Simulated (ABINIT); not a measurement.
The system is CuF2.

```
Cu F
1.0
     3.32000    0.00000    0.00000
     0.00000    4.54000    0.00000
    -2.78687    0.00000    4.55893
Cu F
2 4
Direct
  0.00000 0.50000 0.50000
  0.00000 0.00000 0.00000
  0.25600 0.20000 0.80000
  0.74400 0.70000 0.70000
  0.74400 0.80000 0.20000
  0.25600 0.30000 0.30000
```

```yaml
Program: ABINIT 10.8.3 (patched build)
Task: single point
Functional: PBE
Potentials_or_basis: JTH PAW PBE v2.0
Cutoff: 707 eV
k_mesh: 9 × 6 × 6
Occupations: fermi-dirac, width 0.05 eV
Spin: no spin polarisation
```

On this cell: pressure 4.7 GPa; largest force 0.244 eV/Å; band gap on the k mesh none (metal or under the smearing width).

The same run follows on a disturbed copy (atoms moved at random, drawn with an rms of 0.05 Å):

```xyz
6
Lattice="3.3200 0.0000 0.0000 0.0000 4.5400 0.0000 -2.7869 0.0000 4.5589" Properties=species:S:1:pos:R:3 pbc="T T T"
Cu   -1.3651    2.3258    2.2947
Cu   -0.0076   -0.0789   -0.0154
F    -1.4021    0.9114    3.6719
F     0.5406    3.2101    3.2108
F     1.9365    3.6402    0.9941
F    -0.0013    1.3251    1.4166
```

Question: What changes?

Answer: The energy (extrapolated to zero smearing) moves by +22.0 meV/atom; pressure 6.1 GPa; largest force 1.857 eV/Å; band gap on the k mesh none (metal or under the smearing width).

Forces on the atoms (eV/Å):
```
Cu  -0.060 -1.164  0.618
Cu   0.164  1.534  1.034
F    0.072  0.287 -0.295
F   -0.151 -0.497 -0.420
F   -0.179  0.122 -0.445
F    0.154 -0.282 -0.492
```

Stress tensor (GPa, compression positive):
```
 5.13  0.25 -1.28
 0.25  6.53  0.33
-1.28  0.33  6.78
```

Caveats: the run has no spin polarisation; semilocal functionals often make such compounds metallic where correlation or magnetic order opens a gap, which also shifts bond lengths.

Timing: of two timed runs behind this (PBE single point; inputs of 6 atoms), the shorter took 2.9 min of wall time and the longer 6.4 min, on 4 MPI ranks of Arm Neoverse V2. Launch command: `mpirun --bind-to none -np 4 abinit run.abi > log 2>&1`. The hosts were shared with other jobs.
